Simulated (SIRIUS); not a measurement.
## FeSi2 (Linzhiite): equation of state with PBE

FeSi2 (Linzhiite):

```
Fe Si
1.0
     2.68400    0.00000    0.00000
     0.00000    2.68400    0.00000
     0.00000    0.00000    5.12800
Fe Si
1 2
Direct
  0.00000 0.00000 0.00000
  0.50000 0.50000 0.73000
  0.50000 0.50000 0.27000
```

| Quantity | Value |
| --- | --- |
| Program | SIRIUS 7.12.0 |
| Task | equation of state |
| Functional | PBE |
| Potentials or basis | all-electron FP-LAPW |
| Cutoff | 222 eV |
| Basis | apw+lo standard |
| k mesh | 10 × 10 × 5 |
| Occupations | fermi-dirac, width 0.05 eV |
| Spin | collinear spin, ferromagnetic start |
| Starting moments | [3.0, 0.0, 0.0] μB |
| Muffin tin radii | Fe 2.18, Si 2.09 bohr |
| Basis cutoff (gk_cutoff) | 4.04 1/bohr |
| Cutoff of density and potential (pw_cutoff) | 21 1/bohr |
| lmax of the basis | 10 |
| lmax of density and potential | 8 |
| Valence relativity | iora |
| Core states | Fe 1s2s2p, Si 1s |
| Local orbitals (radial functions) | Fe 13, Si 12 |
| Smallest sphere radius times basis cutoff | 8.44 |

```yaml
Equilibrium_volume: 12.54 Å³/atom
Bulk_modulus_at_fixed_shape_and_positions: 187 GPa
Pressure_derivative_of_the_bulk_modulus: 4.6
```

Energy against volume, from the lowest point:
| volume (Å³/atom) | energy (meV/atom) |
| --- | --- |
| 11.575 | 50.68 |
| 11.821 | 27.04 |
| 12.068 | 11.28 |
| 12.314 | 2.50 |
| 12.560 | 0.00 |
| 12.806 | 3.09 |
| 13.053 | 11.24 |

All runs of the series together: 18 min on 2 threads of Arm Neoverse V2 (shared host).

Caveat: the cell was scaled at fixed shape and fractional positions, which overstates the stiffness of a crystal with free parameters, most of all of layers and chains.
